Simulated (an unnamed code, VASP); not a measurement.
## Two plane-wave programs on MgH2O2

INCAR

```
PREC = Accurate ; ENCUT = 600
EDIFF = 1E-6 ; ISMEAR = 0
SIGMA = 0.02 ; LREAL = False
LASPH = True ; NELM = 100
ALGO = Normal ; ISIF = 3
LWAVE = False ; LCHARG = False
GGA = PE ; IBRION = 2
NSW = 100 ; EDIFFG = -0.005
```

The input KPOINTS:

```
regular mesh
0
Gamma
  12 12 6
```

File POSCAR:

```
MgH2O2
1.0
    3.1424464645      0.0000000000      0.0000000000
   -1.5712232323      2.7214384683      0.0000000000
    0.0000000000      0.0000000000      4.6168165100
Mg H O
1 2 2
Direct
    0.0000000000      0.0000000000      0.0000000000
    0.6666666700      0.3333333300      0.5656979300
    0.3333333300      0.6666666700      0.4343020700
    0.6666666700      0.3333333300      0.7744063700
    0.3333333300      0.6666666700      0.2255936300
```

Input for the unnamed code:

```yaml
crystal:
  lattice:
    - [3.1424464645, 0.0, 0.0]
    - [-1.5712232323, 2.7214384683, 0.0]
    - [0.0, 0.0, 4.61681651]
  atoms:
    - { symbol: Mg, position: [0.0, 0.0, 0.0] }
    - { symbol: H, position: [0.66666667, 0.33333333, 0.56569793] }
    - { symbol: H, position: [0.33333333, 0.66666667, 0.43430207] }
    - { symbol: O, position: [0.66666667, 0.33333333, 0.77440637] }
    - { symbol: O, position: [0.33333333, 0.66666667, 0.22559363] }
basis:
  ecutwfc: 420
kpoints:
  mp_grid: { grid: [12, 12, 6] }
hamiltonian:
  xc: pbe
scf:
  occupations: { method: gaussian, width: 0.02 }
output:
  forces: true
  stress: true
  eigenvalues: true
  write_density: true
  write_potential: true
  elf: true
  volumetric_format: npy
relax:
  adjacent_minimum: "off"
  f_tol: 0.005
  max_steps: 80
  cell: { stress_tol: 0.05 }
```

The cell is a database's computed one.

Alike in both runs: task relaxation of cell and atoms; functional PBE; k mesh 12 × 12 × 6; occupations gaussian, width 0.02 eV; no spin polarisation.

|  | VASP | unnamed code |
| --- | --- | --- |
| version | VASP 6.6.1 | unnamed code |
| potentials or method | VASP PAW PBE potentials, release 64 (Mg, H, O) | scalar-relativistic, plane waves, PAW |
| plane-wave cutoff (eV) | 600 | 420 |
| valence electrons in the cell | 16 | 24 |

```tsv
	VASP	unnamed code	unnamed code less VASP
gap on the k mesh at the Fermi level, each at its own relaxed structure (eV)	4.22	4.15	-0.062
relaxed volume (Å³/atom)	8.35	8.51	+0.163
relaxed cell length with the largest relative difference (Å)	4.768	4.827	+0.0587
energy change over the relaxation (meV/atom)	-4	-6	-1.9
```

The two sets of potentials don't hold the same shells in valence.

A k mesh can miss the band edges. Expect the measured gap to be larger: semilocal functionals such as PBE lack the derivative discontinuity.

How long it took:

|  | unnamed code | VASP |
| --- | --- | --- |
| wall time | 23 s | not given |
| run on | 1 thread | 1 core |
| processor | Intel Xeon 6975P-C (Granite Rapids) | Intel Xeon Platinum 8488C (Sapphire Rapids) |
| launch command | `dft run input.yaml --threads 1 --pin off --max-ram 2560MiB --backend cpu --events-out ev --progress --plain --runs-dir out` | `mpirun -np 1 vasp_std > vasp.out` |

Each run was timed once on a host shared with other jobs, which can slow it. The unnamed code's time covers its whole relaxation, of 12 steps. The unnamed code was a development build. These times show the scale of the cost.
